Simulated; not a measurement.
**TaCuN2: equation of state with PBE**

The system is TaCuN2.

```
Ta Cu N
1.0
     1.56800    0.90529    5.81267
    -1.56800    0.90529    5.81267
     0.00000   -1.81057    5.81267
Ta Cu N
1 1 2
Direct
  0.50000 0.50000 0.50000
  0.00000 0.00000 0.00000
  0.88100 0.88100 0.88100
  0.11900 0.11900 0.11900
```

```yaml
Program: an electronic-structure code
Task: equation of state
Functional: PBE
Potentials_or_basis: built-in PAW
Cutoff: 420 eV
Density_cutoff: 1680 eV
k_mesh: 10 × 10 × 10
Occupations: fermi-dirac, width 0.05 eV
Spin: no spin polarisation
```

* Equilibrium volume: 13.73 Å³/atom (rough: see the caveat)
* Bulk modulus at fixed shape and positions: 190 GPa (rough)

Energy against volume, from the lowest point:
```tsv
volume (Å³/atom)	energy (meV/atom)
11.634	233.01
11.881	170.55
12.129	118.77
12.377	76.64
12.624	43.33
12.872	18.04
13.119	0.00
```

All runs of the series together: 39 s on 2 threads of Intel(R) Xeon(R) Processor @ 2.70GHz, on a shared host.

Caveat: the minimum lies near or beyond the end of the volumes run; the cell was scaled at fixed shape and fractional positions, which overstates the stiffness of a crystal with free parameters, most of all of layers and chains; the run has no spin polarisation. Spin-orbit coupling is left out, which matters for the levels of Ta.
